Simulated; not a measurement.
Relativity in Rb

```xyz
2
Lattice="-2.3790 2.3790 8.4887 2.3790 -2.3790 8.4887 2.3790 2.3790 -8.4887" Properties=species:S:1:pos:R:3 pbc="T T T"
Rb    2.3790    0.0000    4.2443
Rb    0.0000    0.0000    8.4887
```

Atom numbers follow the list: Rb1, Rb2.

The conventional cell has a = 4.758 Å, b = 4.758 Å, c = 16.977 Å, α = 90.00°, β = 90.00°, γ = 90.00°.

Structure from Materials Project entry mp-639736 (possibly hypothetical), not relaxed further.

One fixed cell is solved with r²SCAN by full-potential LAPW under different relativistic treatments. Pressure is positive in compression.

The runs use a Γ-centred 12×12×12 k mesh, Fermi–Dirac smearing of 0.03 eV, basis error target 0.5 meV/atom, no spin polarisation.

| setting | P (GPa) | lowest level at Γ above −25 eV, from the valence-band top or, without a gap, the Fermi level (eV) |
| --- | --- | --- |
| scalar-relativistic | 0.04 | -13.84 |
| non-relativistic | 0.11 | -13.89 |

Timing: of two timed runs behind this (inputs of 2 atoms), the shorter took 13 s of wall time and the longer 27 s, on one thread (processor not recorded). The program was a development build.
